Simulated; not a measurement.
## AlPO4: field gradients at two levels of theory

Cell: a Materials Project structure (computed, not necessarily an observed phase).

Space group P6_422 (No. 181); a = 5.1133, c = 11.2544 Å, γ = 120.00°.

```csv
site,Wyckoff,site symmetry,x,y,z
Al,3d,222,0.5000,0.5000,0.1667
P,3c,222,0.5000,0.0000,0.0000
O,12k,1,0.7731,0.5791,0.7440
```

One atom of each set is listed.

First run. Computed with an electronic-structure code: DFT, PBE, plane waves and PAW, scalar-relativistic, 420 eV cutoff, Γ-centred 5×5×2 k-points, Fermi–Dirac smearing 0.02 eV.

```tsv
site	V_zz (10²¹ V/m²)	η
Al	1.24	0.51
P	0.73	0.53
O	10.73	0.05
```

Second run. The same atoms and settings, except that the functional is r2SCAN and the cutoff is 500 eV.

Q: Given the first result, estimate the second.

A: 

| site | V_zz | η | change of V_zz |
| --- | --- | --- | --- |
| Al | 1.18 | 0.51 | -0.06 |
| P | 0.68 | 0.55 | -0.05 |
| O | 10.75 | 0.05 | +0.02 |

The largest change of V_zz is on Al, from 1.24 to 1.18. In per cent, |V_zz| changes by -5 on Al, -7 on P, 0 on O (all sites that start above 0.5).

For the first run: At this cell the PBE pressure is 6 GPa, so with PBE the cell would grow if it were relaxed. The entry's cell may itself be off. The largest force is 0.6 eV/Å, so the atoms aren't at the calculated equilibrium and relaxing them would move these values.
For the second run: With these PAW files V_zz is typically within 2 to 3 % of all-electron values, but misses above 10 % occur on Al.

Run times: of two timed runs behind this (inputs of 18 atoms), the shorter took 11 s of wall time and the longer 23 s, on one thread of AMD EPYC 9R14 (Zen 4). Launch command: `dft run input.yaml --threads 1 --pin off --max-ram 2560MiB --backend cpu --events-out ev --progress --plain --runs-dir out`. The hosts were shared, and the program was a development build.
